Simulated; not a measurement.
## GaIr: strain and displacement

```xyz
2
Lattice="3.0040 0.0000 0.0000 0.0000 3.0040 0.0000 0.0000 0.0000 3.0040" Properties=species:S:1:pos:R:3 pbc="T T T"
Ga    0.0000    0.0000    0.0000
Ir    1.5020    1.5020    1.5020
```

Atom numbers follow the list: Ga1, Ir2.

The geometry is COD entry 1523837, unchecked; take it as a test cell.

Spin–orbit coupling is left out, though it moves levels of the heavy atoms by tenths of an eV or more.

Method: DFT, PBE, all-electron LAPW, scalar-relativistic.

Sampling and basis: a Γ-centred 11×11×11 k mesh, Fermi–Dirac smearing of 0.08 eV, basis error target 1 meV/atom, no spin polarisation.

The unchanged cell is at 12.97 GPa.

In a metal, stresses and small energies carry noise from the k mesh.

x, y and z are the Cartesian axes of the cell as listed; fractional coordinates follow a strain, and an engineering shear is twice the off-diagonal strain component.

Task: With this change (z strained by -1 % at fixed volume), what becomes of the energy and stress?

Result: Energy change under 1 meV/atom; stress change (xx, yy, zz, yz, xz, xy) -0.58, -0.58, 1.23, 0.00, 0.00, 0.00 GPa, compression positive.

Task: With this change (z strained by +2 % at fixed volume), what becomes of the energy and stress?

Result: Energy change under 1 meV/atom; stress change (xx, yy, zz, yz, xz, xy) 0.28, 0.28, -0.40, 0.00, 0.00, 0.00 GPa, compression positive.

With atom 2 (Ir) moved by (0.1155, 0.1155, 0.1155) Å: energy change +76 meV/atom; stress change (xx, yy, zz, yz, xz, xy) 4.02, 4.02, 4.02, 3.47, 3.47, 3.47 GPa, compression positive; change of the force on Ir2 (-0.944, -0.944, -0.944) eV/Å.

Task: What force constant does this one finite step give for Ir2 along its displacement (all its periodic images move with it)?

Result: k = −ΔF·u/|u|² = 8.17 eV/Å², so the force pulls the atom back.

Time and hardware: 4 timed runs behind this (inputs of 2 atoms) needed 27 to 96 s of wall time each, on one thread (processor not recorded). The program was a development build.
